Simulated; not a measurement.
## Varying the input for CsI

All trials start from this input:

```yaml
crystal:
  lattice:
    - [0.0, 3.905081252, 3.905081252]
    - [3.905081252, 0.0, 3.905081252]
    - [3.905081252, 3.905081252, 0.0]
  atoms:
    - { symbol: Cs, position: [0.0, 0.0, 0.0] }
    - { symbol: I, position: [0.5, 0.5, 0.5] }
basis:
  ecutwfc: 420
kpoints:
  mp_grid: { grid: [4, 4, 4] }
hamiltonian:
  xc: pbe
scf:
  occupations: { method: gaussian, width: 0.1 }
output:
  forces: true
  stress: true
  eigenvalues: true
```

Command:

```bash
dft run input.yaml --threads 1 --pin off --max-ram 1331MiB --backend cpu --events-out ev --progress --plain --runs-dir out
```

The run converges in 6 SCF iterations on 8 irreducible k-points: pressure 0.15 GPa, gap on the sampled k-points 3.91 eV.

These settings were drawn at random to show what each does; none of the numbers is a converged property of the crystal. Each trial's input is given as a difference from the reference's; energies are extrapolated to zero smearing where there is one, and pressure is positive in compression. Charged cells sit in a uniform background, and their pressures hang on that convention.

**Question.** Trial 1:

```diff
 basis:
-  ecutwfc: 420
+  ecutwfc: 490
 kpoints:
-  mp_grid: { grid: [4, 4, 4] }
+  mp_grid: { grid: [5, 3, 4] }
 scf:
-  occupations: { method: gaussian, width: 0.1 }
+  occupations: { method: tetrahedron_uncorrected }
+  max_iter: 80
+  convergence: { dr2_threshold: "1e-9 eV" }
```

What happens?

**Answer.** The run converges in 6 SCF iterations on 31 irreducible k-points: energy 0.34 meV per atom below the reference, pressure 0.15 GPa, gap on the sampled k-points 3.91 eV. It warns that the printed bands weren't solved further after the SCF; that the SCF threshold is loose for the stress; that the mesh lowers the symmetry.

**Question.** Trial 2:

```diff
-basis:
-  ecutwfc: 420
+basis: {}
 hamiltonian:
+  pseudopotentials: { kind: nc }
 scf:
+  mixing: { preconditioner: local_kerker }
+  initial_density: { chi_scale: 0, normalization: atom }
+  max_iter: 69
```

How does this run end?

**Answer.** The run converges in 7 SCF iterations on 8 irreducible k-points: at 952 eV, the cutoff that these potentials take when none is typed, pressure 0.15 GPa, gap on the sampled k-points 3.90 eV, on another set of potentials (valence electrons Cs 9, I 7; in the reference Cs 9, I 17).

**Question.** Trial 3:

```diff
 basis:
+  ecutrho_ratio: 12
 kpoints:
-  mp_grid: { grid: [4, 4, 4] }
+  mp_grid: { grid: [2, 2, 2] }
 hamiltonian:
-  xc: pbe
+  xc: rpbe
 scf:
-  occupations: { method: gaussian, width: 0.1 }
+  occupations: { method: fixed }
+  mixing: { ndim: 20, preconditioner: none, q_tf: 0.31 }
+  max_iter: 84
```

What does the program give?

**Answer.** The program refuses the input:

```text
Error: inconsistent input (scf.mixing.q_tf, scf.mixing.preconditioner): is only consumed by preconditioner: auto | kerker | kerker_dos | resta | local_kerker
```

Next try, with these keys changed back:

```diff
 scf:
-  mixing: { ndim: 20, preconditioner: none, q_tf: 0.31 }
```

The run converges in 6 SCF iterations on 3 irreducible k-points: pressure 1.17 GPa, gap on the sampled k-points 4.18 eV.

**Question.** Trial 4:

```diff
+total_charge: 2
 scf:
-  occupations: { method: gaussian, width: 0.1 }
+  occupations: { method: tetrahedron, width: 0.05 }
+  max_iter: 51
 output:
-  forces: true
+  forces: false
```

What happens?

**Answer.** The run converges in 8 SCF iterations on 8 irreducible k-points: pressure 3.71 GPa (with the neutralising background of the charged cell), no gap. It warns that the printed bands weren't solved further after the SCF; that the smearing width isn't read; that forces and stress under tetrahedra may miss the energy's slope.

**Question.** Trial 5 (volume scaled):

```diff
 crystal:
   lattice:
-    - [0.0, 3.905081252, 3.905081252]
-    - [3.905081252, 0.0, 3.905081252]
-    - [3.905081252, 3.905081252, 0.0]
+    - [0.0, 3.8880853703, 3.8880853703]
+    - [3.8880853703, 0.0, 3.8880853703]
+    - [3.8880853703, 3.8880853703, 0.0]
 hamiltonian:
-  xc: pbe
+  xc: pbesol
 output:
+  efg: {}
```

What happens?

**Answer.** The run converges in 6 SCF iterations on 8 irreducible k-points: pressure -0.46 GPa, gap on the sampled k-points 3.81 eV. It warns that field gradients leave spin–orbit coupling out.

**Question.** Trial 6:

```diff
 basis:
-  ecutwfc: 420
+  ecutwfc: 460
 hamiltonian:
+  dispersion: d3bjatm
 scf:
-  occupations: { method: gaussian, width: 0.1 }
+  occupations: { method: tetrahedron }
+  eigensolver: { mixed_precision: false }
+  max_iter: 88
```

What happens?

**Answer.** The run converges in 6 SCF iterations on 8 irreducible k-points: pressure -0.33 GPa, gap on the sampled k-points 3.91 eV. It warns that the printed bands weren't solved further after the SCF; that forces and stress under tetrahedra may miss the energy's slope.

Wall times with 2 atoms in the input, where recorded: PBE+D3(BJ)+ATM single point, 3.5 s; RPBE single point, 4.6 s; PBE single point (4 runs), 3.5 to 11 s each; PBEsol single point, 6.6 s. They ran on one thread (processor not recorded). Each time covers all that its run computed. The program was a development build.
